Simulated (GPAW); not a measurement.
# GaAs (F-43m) in GPAW: notebook

The runs below take GaAs through equation of state, band structure, with PBE, BLYP+D4, vdW-DF-cx.

All numbers are computed with GPAW 26.7.0; they aren't measurements. Logs are shortened: lines on timing, memory, paths and dates and some standing lists are left out, and cuts for length are marked. The log counts tension as positive stress, the text compression.

**Experimental background.**

“Evidence of valence band perturbations in GaAsN/GaAs(001): A combined variable-angle spectroscopic ellipsometry and modulated photoreflectance investigation”, 2008, arxiv:0805.2212 reports, for a bulk crystal of GaAs at 300 K: band gap 1.418 ± 0.005 eV (direct).

The runs below are set against these values where they give the same quantity.

## 1. Starting point

It takes space group F-43m (No. 216, cubic). The conventional cell has a = 5.654 Å, b = 5.654 Å, c = 5.654 Å, α = 90.00°, β = 90.00°, γ = 90.00°. As (site symmetry -43m) is surrounded by 4 Ga at 2.45 Å. Around Ga (site symmetry -43m) lie 4 As at 2.45 Å.

## 2. Equation of state, PBE

The input, run.py:

```python
from ase.eos import EquationOfState
from ase.io import Trajectory
from ase.spacegroup import crystal
from ase.units import GPa
from gpaw import GPAW

# As 4c
# Ga 4a
atoms = crystal(['As', 'Ga'],
                basis=[[0.25, 0.25, 0.25],
                       [0.0, 0.0, 0.0]],
                spacegroup=216, setting=1,  # F-43m
                cellpar=[5.6537, 5.6537, 5.6537, 90.0, 90.0, 90.0],
                primitive_cell=True)

traj = Trajectory('eos.traj', 'w')
volumes, energies = [], []
for x in [0.94, 0.96, 0.98, 1.0, 1.02, 1.04, 1.06]:
    a = atoms.copy()
    a.set_cell(atoms.cell * x**(1 / 3), scale_atoms=True)
    calc = GPAW(mode='lcao',
                h=0.18,
                basis='sz(dzp)',
                xc='PBE',
                kpts={'size': (8, 8, 8), 'gamma': True},
                occupations={'name': 'fermi-dirac', 'width': 0.05},
                convergence={'density': 1e-05, 'energy': 1e-05},
                maxiter=150,
                txt=f'eos-{x:.2f}.txt')
    a.calc = calc
    energies.append(a.get_potential_energy(force_consistent=True))
    volumes.append(a.get_volume())
    calc.write(f'eos-{x:.2f}.gpw')
    traj.write(a)
    print(f'{x:.2f} {volumes[-1]:10.4f} A^3 {energies[-1]:14.6f} eV', flush=True)

v0, e0, B = EquationOfState(volumes, energies, eos='birchmurnaghan').fit()
print(f'V0 = {v0:.4f} A^3, E0 = {e0:.6f} eV, B0 = {B / GPa:.2f} GPa')
```

Potentials or basis: GPAW PAW data sets (gpaw-data 1.2.1), lcao:sz(dzp).

Run with:

```
$ OMP_NUM_THREADS=1 python run.py
```

The program printed:

```text
__  _  _
 | _ |_)|_||  |
 |__||  | ||/\| - 26.7.0

Input parameters:
  mode=LCAO(),
  basis={'default': 'sz(dzp)'},
  convergence={'density': 1e-05, 'energy': 1e-05},
  h=0.18,
  kpts=MonkhorstPack(size=(8, 8, 8), gamma=True),
  maxiter=150,
  occupations=Occupations(name='fermi-dirac', width=0.05),
  xc=XC(name='PBE')

           As

       Ga

Atoms  # Å, Bohr magnetons
|   | symbol |        x |        y |        z |    initial magnetic moments |
|---|--------|----------|----------|----------|-----------------------------|
| 0 |     As | 1.384571 | 1.384571 | 1.384571 | ( 0.0000,  0.0000,  0.0000) |
| 1 |     Ga | 0.000000 | 0.000000 | 0.000000 | ( 0.0000,  0.0000,  0.0000) |

Unit cell  # Å
| periodic |        x |        y |        z |  lengths |    angles |
|----------|----------|----------|----------|----------|-----------|
|      yes | 0.000000 | 2.769143 | 2.769143 | 3.916160 | 60.000000 |
|      yes | 2.769143 | 0.000000 | 2.769143 | 3.916160 | 60.000000 |
|      yes | 2.769143 | 2.769143 | 0.000000 | 3.916160 | 60.000000 |

Number of symmetries: 24
Symmetry operations  # r_c * U_cc + t_c -> r_c
|    | kind |            matrix            |
|----|------|------------------------------|
|  0 |  E   |  1, 0, 0,  0, 1, 0,  0, 0, 1 |
|  1 |  σ   |  1, 0, 0,  0, 0, 1,  0, 1, 0 |
|  2 |  σ   |  1, 0,-1,  0, 1,-1,  0, 0,-1 |
|  3 |  C3  |  1, 0,-1,  0, 0,-1,  0, 1,-1 |
|  4 |  C3  |  1,-1, 0,  0,-1, 1,  0,-1, 0 |
|  5 |  σ   |  1,-1, 0,  0,-1, 0,  0,-1, 1 |
|  6 |  σ   |  0, 1, 0,  1, 0, 0,  0, 0, 1 |
|  7 |  C3  |  0, 1, 0,  0, 0, 1,  1, 0, 0 |
|  8 |  C2  |  0, 1,-1,  1, 0,-1,  0, 0,-1 |
|  9 |  S4  |  0, 1,-1,  0, 0,-1,  1, 0,-1 |
| 10 |  C3  |  0, 0, 1,  1, 0, 0,  0, 1, 0 |
| 11 |  σ   |  0, 0, 1,  0, 1, 0,  1, 0, 0 |
| 12 |  S4  |  0, 0,-1,  1, 0,-1,  0, 1,-1 |
| 13 |  C3  |  0, 0,-1,  0, 1,-1,  1, 0,-1 |
| 14 |  S4  |  0,-1, 1,  1,-1, 0,  0,-1, 0 |
| 15 |  C2  |  0,-1, 1,  0,-1, 0,  1,-1, 0 |
| 16 |  C3  |  0,-1, 0,  1,-1, 0,  0,-1, 1 |
| 17 |  S4  |  0,-1, 0,  0,-1, 1,  1,-1, 0 |
| 18 |  S4  | -1, 1, 0, -1, 0, 1, -1, 0, 0 |
| 19 |  C3  | -1, 1, 0, -1, 0, 0, -1, 0, 1 |
| 20 |  C3  | -1, 0, 1, -1, 1, 0, -1, 0, 0 |
| 21 |  S4  | -1, 0, 1, -1, 0, 0, -1, 1, 0 |
| 22 |  σ   | -1, 0, 0, -1, 1, 0, -1, 0, 1 |
| 23 |  C2  | -1, 0, 0, -1, 0, 1, -1, 1, 0 |

BZ-sampling:
  Number of BZ points: 512
  Number of IBZ points: 29

  Monkhorst-Pack size: [8, 8, 8]
  Monkhorst-Pack shift: [0.0625, 0.0625, 0.0625]

K-points  # in reciprocal-cell coordinates
|     |                                coordinates |     weight |
|-----|--------------------------------------------|------------|
|   0 | (  0.00000000,   0.00000000,   0.00000000) | 0.00195312 |
|   1 | (  0.12500000,   0.12500000,   0.00000000) | 0.01171875 |
|   2 | (  0.12500000,   0.12500000,   0.12500000) | 0.01562500 |
|   3 | (  0.25000000,   0.12500000,   0.12500000) | 0.02343750 |
|   4 | (  0.25000000,   0.25000000,   0.00000000) | 0.01171875 |
|   5 | (  0.25000000,   0.25000000,   0.12500000) | 0.04687500 |
|   6 | (  0.25000000,   0.25000000,   0.25000000) | 0.01562500 |
|   7 | (  0.37500000,   0.25000000,  -0.37500000) | 0.04687500 |
|   8 | (  0.37500000,   0.25000000,   0.12500000) | 0.04687500 |
|   9 | (  0.37500000,   0.25000000,   0.25000000) | 0.04687500 |
| ... |                                            |            |
|  28 | (  0.50000000,   0.50000000,   0.50000000) | 0.00781250 |

[... 215 lines left out ...]
      filter: 1.87  # [Å]
      core: 2.96  # [Å]
    projectors
    | kind |    occ | energy [eV] | rcut [Å] |
    |------|--------|-------------|----------|
    |   4s |  2.000 |     -14.487 |    1.058 |
    |   4p |  3.000 |      -5.196 |    1.058 |
    |    s |        |      12.725 |    1.058 |
    |    p |        |      22.016 |    1.058 |
    |    d |        |       0.000 |    1.058 |

    LCAO basis set for As:
      Name: sz(dzp)
      File: <dir>
      Number of radial functions: 2
      Number of spherical harmonics: 4
        l=0, rc=6.1250 Bohr: 4s-sz confined orbital
        l=1, rc=7.9531 Bohr: 4p-sz confined orbital
      Number of RI-basis functions 0

  Ga:
    name:    Gallium
    Z:       31.0
    valence: 3
    core:    28
    charge:  0.0  # [|e|]
    compensation charges:
      type: gauss
      rc: 0.37  # [Å]
      lmax: 2
    cutoffs:
      filter: 2.06  # [Å]
      core: 4.17  # [Å]
    projectors
    | kind |    occ | energy [eV] | rcut [Å] |
    |------|--------|-------------|----------|
    |   4s |  2.000 |      -8.945 |    1.164 |
    |   4p |  1.000 |      -2.580 |    1.164 |
    |    s |        |      18.266 |    1.164 |
    |    p |        |      24.631 |    1.164 |
    |    d |        |       0.000 |    1.164 |

    LCAO basis set for Ga:
      Name: sz(dzp)
      File: <dir>
      Number of radial functions: 2
      Number of spherical harmonics: 4
        l=0, rc=7.2656 Bohr: 4s-sz confined orbital
        l=1, rc=10.3438 Bohr: 4p-sz confined orbital
      Number of RI-basis functions 0

Reference energy: -114387.645129  # eV

eigensolver:
  <gpaw.new.lcao.eigensolver.LCAOEigensolver object>
density mixing:
  MSR1-Mixer
  Pratt-step length: 0.05
  Maximum mixing coefficient: 0.75
  Old densities: 10
  SVD Regularization: 0.005
  Good broyden scale: 1.0
  Trust region scale: 1.0
  Backstep threshold: 4.0
  History deletion threshold: 6.0
  Fourier metric: weight=20.0, sigma=0.015

occupation numbers:
  Fermi-Dirac:
    width: 0.0500  # eV

FastPoissonSolver using
    Stencil: 12*3+1=37 point O(h^6) finite-difference Laplacian
    FFT axes: [np.int64(0), np.int64(1), np.int64(2)]
    FST axes: []

xc functional:
  name: PBE with 2 nearest neighbor stencil
interpolation: tri-quintic # 5. degree polynomial

convergence criteria:
- Maximum integral of absolute [dens]ity change: 1e-05 electrons / valence electron
- Maximum [total energy] change in last 3 cyles: 1e-05 eV / valence electron
- Maximum integral of absolute [eigenst]ate change: 4e-08 eV^2 / valence electron
maximum number of iterations: 150

SCF iterations
|iter     | |      energy | eigst |  dens |
|---------|-|-------------|-------|-------|
|iter:   1| |   -7.381966 |      c|       |
|iter:   2| |   -7.373946 |      c| -1.05 |
|iter:   3| |   -7.333131 |      c| -1.07 |
|iter:   4| |   -7.332387 |      c| -1.67 |
|iter:   5| |   -7.332380 |      c| -2.35 |
|iter:   6| |   -7.332379c|      c| -3.61 |
|iter:   7| |   -7.332379c|      c| -4.13 |
|iter:   8| |   -7.332379c|      c| -6.22c|

Converged in 8 steps
Energy contributions relative to reference atoms: (reference = -114387.645129)

Energy contributions:
  Kinetic:          26.045218
  Coulomb:         -22.230617
  Zero:              0.049991
  External:          0.000000
  Xc:              -11.196971
  Entropy:          -0.000000
  Spinorbit:         0.000000
  ----------------------------
  Free energy:      -7.332379
  Extrapolated:     -7.332379

dipole moment: (-17.933465, -17.933465, -17.933465)  # |e|*Ang

Fermi level: 5.904
Eigenvalues  # (at kpt = [0.000, 0.000, 0.000])
| band index |      eig [eV] | occ [0-2] |
|------------|---------------|-----------|
|          0 |        -7.857 |     2.000 |
|          1 |         5.369 |     2.000 |
|          2 |         5.369 |     2.000 |
|          3 |         5.369 |     2.000 |
|          4 |         6.382 |     0.000 |
|          5 |         9.758 |     0.000 |
|          6 |         9.758 |     0.000 |
|          7 |         9.758 |     0.000 |

Gap: 1.012 eV
Transition (v -> c):
  (s=0, k=0, n=3, [0.00, 0.00, 0.00]) -> (s=0, k=0, n=4, [0.00, 0.00, 0.00])
No difference between direct/indirect transitions
# Writing to eos-0.94.gpw (mode='')
```

stdout:

```text
0.94    42.4684 A^3      -7.332379 eV
0.96    43.3720 A^3      -7.395186 eV
0.98    44.2756 A^3      -7.468976 eV
1.00    45.1792 A^3      -7.510180 eV
1.02    46.0828 A^3      -7.542166 eV
1.04    46.9863 A^3      -7.565720 eV
1.06    47.8899 A^3      -7.581744 eV
<dir> UserWarning: The minimum volume of your fit is not in your volumes.  You may not have a minimum in your dataset!
  warnings.warn(
V0 = 48.6220 A^3, E0 = -7.583624 eV, B0 = 90.31 GPa
```

eos-0.96.txt:

```text
SCF iterations
|iter     | |      energy | eigst |  dens |
|---------|-|-------------|-------|-------|
|iter:   1| |   -7.449018 |      c|       |
|iter:   2| |   -7.440514 |      c| -1.04 |
|iter:   3| |   -7.396209 |      c| -1.07 |
|iter:   4| |   -7.395204 |      c| -1.66 |
|iter:   5| |   -7.395186 |      c| -2.34 |
|iter:   6| |   -7.395185c|      c| -3.58 |
|iter:   7| |   -7.395185c|      c| -4.12 |
|iter:   8| |   -7.395185c|      c| -6.22c|

Converged in 8 steps
Energy contributions relative to reference atoms: (reference = -114387.645129)

Energy contributions:
  Kinetic:          22.617518
  Coulomb:         -19.346980
  Zero:              0.044873
  External:          0.000000
  Xc:              -10.710596
  Entropy:          -0.000002
  Spinorbit:         0.000000
  ----------------------------
  Free energy:      -7.395186
  Extrapolated:     -7.395185

dipole moment: (-18.015933, -18.015933, -18.015933)  # |e|*Ang

Fermi level: 5.583
Eigenvalues  # (at kpt = [0.000, 0.000, 0.000])
| band index |      eig [eV] | occ [0-2] |
|------------|---------------|-----------|
|          0 |        -7.930 |     2.000 |
|          1 |         5.137 |     2.000 |
|          2 |         5.137 |     2.000 |
|          3 |         5.137 |     2.000 |
|          4 |         5.972 |     0.001 |
|          5 |         9.505 |     0.000 |
|          6 |         9.505 |     0.000 |
|          7 |         9.505 |     0.000 |

Gap: 0.835 eV
Transition (v -> c):
  (s=0, k=0, n=3, [0.00, 0.00, 0.00]) -> (s=0, k=0, n=4, [0.00, 0.00, 0.00])
No difference between direct/indirect transitions
# Writing to eos-0.96.gpw (mode='')
```

Run time: 67 s. Hardware: 1 thread of Arm Neoverse V1, shared host; peak memory 0.22 GiB.

The run converged, but some of its settings lie outside the range that counts as converged, so its numbers aren't taken as properties of the crystal.

What came out:

```yaml
Equilibrium_volume: "24.31 Å³/atom (rough: see the caveat)"
Bulk_modulus: 90 GPa (rough)
```

Caveat: the energies scatter about the fit; the fit is doubtful: noisy points or a state that changes with volume; the real-space grid adds noise to forces; the minimum lies near or beyond the end of the volumes run; the basis of atomic orbitals isn't converged, which shifts pressures, moduli and gaps.

## 3. Equation of state, BLYP+D4

The input, run.py:

```python
from ase.calculators.mixing import SumCalculator
from ase.eos import EquationOfState
from ase.io import Trajectory
from ase.spacegroup import crystal
from ase.units import GPa
from dftd4.ase import DFTD4
from gpaw import GPAW, PW, setup_paths

setup_paths.insert(0, '.')

# As 4c
# Ga 4a
atoms = crystal(['As', 'Ga'],
                basis=[[0.25, 0.25, 0.25],
                       [0.0, 0.0, 0.0]],
                spacegroup=216, setting=1,  # F-43m
                cellpar=[5.6537, 5.6537, 5.6537, 90.0, 90.0, 90.0],
                primitive_cell=True)

traj = Trajectory('eos.traj', 'w')
volumes, energies = [], []
for x in [0.94, 0.96, 0.98, 1.0, 1.02, 1.04, 1.06]:
    a = atoms.copy()
    a.set_cell(atoms.cell * x**(1 / 3), scale_atoms=True)
    calc = GPAW(mode=PW(600),
                xc='BLYP',
                kpts={'size': (8, 8, 8), 'gamma': True},
                occupations={'name': 'fermi-dirac', 'width': 0.05},
                nbands=11,
                convergence={'density': 1e-05, 'energy': 1e-05},
                eigensolver='davidson',
                maxiter=150,
                txt=f'eos-{x:.2f}.txt')
    a.calc = SumCalculator([calc, DFTD4(method='blyp')])
    energies.append(a.get_potential_energy())
    volumes.append(a.get_volume())
    p = -a.get_stress()[:3].mean() / GPa
    calc.write(f'eos-{x:.2f}.gpw')
    traj.write(a)
    print(f'{x:.2f} {volumes[-1]:10.4f} A^3 {energies[-1]:14.6f} eV {p:9.3f} GPa', flush=True)

v0, e0, B = EquationOfState(volumes, energies, eos='birchmurnaghan').fit()
print(f'V0 = {v0:.4f} A^3, E0 = {e0:.6f} eV, B0 = {B / GPa:.2f} GPa')
```

Potentials or basis: PAW data sets generated in the run's folder for this functional, pw.

Run with:

```
$ gpaw-setup -f BLYP As Ga
$ OMP_NUM_THREADS=1 python run.py
```

Wall time 42 s (1 thread of Intel Xeon Platinum 8559C (Emerald Rapids), shared host); peak memory 0.25 GiB.

The run converged. Its results:

```
Equilibrium volume                      : 23.12 Å³/atom
Bulk modulus                            : 67 GPa
Pressure derivative of the bulk modulus : 5.1
```

Energy against volume, from the lowest point:
```tsv
volume (Å³/atom)	energy (meV/atom)
21.234	38.60
21.686	21.40
22.138	9.62
22.590	2.64
23.041	0.00
23.493	1.14
23.945	5.62
```

## 4. Band structure, vdW-DF-cx, spin-orbit coupling, no magnetisation

The input, run.py:

```python
import numpy as np
from ase import Atoms
from ase.dft.bandgap import bandgap
from ase.io import write
from gpaw import GPAW, PW
from gpaw.spinorbit import soc_eigenstates

atoms = Atoms(['As', 'Ga'],
              cell=[[0.0, 2.82685, 2.82685],
                    [2.82685, 0.0, 2.82685],
                    [2.82685, 2.82685, 0.0]],
              scaled_positions=[[0.75, 0.75, 0.75],
                                [0.0, 0.0, 0.0]],
              pbc=True)

calc = GPAW(mode=PW(600),
            xc={'name': 'vdW-DF-cx', 'backend': 'libvdwxc'},
            kpts={'size': (8, 8, 8), 'gamma': True},
            occupations={'name': 'fermi-dirac', 'width': 0.05},
            nbands=11,
            convergence={'density': 1e-05, 'energy': 1e-05},
            maxiter=150,
            txt='gpaw.txt')
atoms.calc = calc
energy = atoms.get_potential_energy()
forces = atoms.get_forces()
calc.write('gs.gpw')
write('result.traj', atoms)
print(f'Energy: {energy:.6f} eV')
print('Forces (eV/A):')
print(forces.round(4))
print('Fermi level:', round(calc.get_fermi_level(), 4), 'eV')
print(f'Gap: {bandgap(calc)[0]:.4f} eV, direct: {bandgap(calc, direct=True)[0]:.4f} eV')

path = atoms.cell.bandpath('GXWKGLUWLK,UX', npoints=60, eps=1e-4)
bs_calc = calc.fixed_density(kpts=path, symmetry='off', nbands=21,
                             convergence={'bands': 'CBM+6.0', 'eigenstates': 1e-6}, txt='bands.txt')
bs = bs_calc.band_structure()
bs.write('bs.json')
print(f'Gap on the path: {bandgap(bs_calc)[0]:.4f} eV')

soc = soc_eigenstates(bs_calc, theta=54.7, phi=45)
np.savetxt('soc_bands.dat', soc.eigenvalues(), fmt='%.4f')
mesh = soc_eigenstates('gs.gpw', theta=54.7, phi=45)
np.savetxt('soc_mesh.dat', mesh.eigenvalues(), fmt='%.4f')
print('Fermi level with spin-orbit coupling:', round(mesh.fermi_level, 4), 'eV')
```

Potentials or basis: GPAW PAW data sets (gpaw-data 1.2.1), pw.

Run with:

```
$ OMP_NUM_THREADS=1 python run.py
```

Run time: 16 s. Hardware: 1 thread of Intel Xeon Platinum 8559C (Emerald Rapids), shared host; peak memory 0.26 GiB.

The run converged. Its results:

```yaml
Free_energy: 42.2491 eV
Band_gap_on_the_k_mesh: 0.47 eV, direct
Band_gap_along_the_path: 0.47 eV, direct
```

Levels at the corners of the path, in eV from the valence-band top:
```tsv
point	band 6	band 7	band 8	band 9	band 10	band 11
Γ	0.00	0.00	0.00	0.47	0.47	3.50
X	-2.84	-2.75	-2.75	1.28	1.28	1.51
W	-3.63	-3.48	-3.44	4.40	4.55	4.61
K	-3.97	-2.37	-2.37	1.80	1.81	4.48
Γ	0.00	0.00	0.00	0.47	0.47	3.50
L	-1.36	-1.15	-1.15	0.90	0.90	4.46
U	-3.97	-2.37	-2.37	1.80	1.81	4.48
W	-3.63	-3.48	-3.44	4.40	4.55	4.61
L	-1.36	-1.15	-1.15	0.90	0.90	4.46
K	-3.97	-2.37	-2.37	1.80	1.81	4.48
U	-3.97	-2.37	-2.37	1.80	1.81	4.48
X	-2.84	-2.75	-2.75	1.28	1.28	1.51
```

Caveat: spin-orbit coupling was added after a scalar SCF, so levels and gaps hold it while energy, forces, pressure and moments don't; this program's spin-orbit splittings come out too wide for heavy elements; the PAW data sets were made with another functional, which shifts forces and pressure a little.

## 5. Against experiment

Step 4. Measured gap of GaAs: 1.418 eV (direct; 300 K; “Evidence of valence band perturbations in GaAsN/GaAs(001): A combined variable-angle spectroscopic ellipsometry and modulated photoreflectance investigation”, 2008, arxiv:0805.2212). This calculation gives 0.47 eV (-0.95 eV). 3 values of this kind are on record (1.412 to 1.51 eV); this one was drawn at random among those near their median, those with a stated uncertainty first. The value is that of vdW-DF-cx, without temperature or zero-point motion.
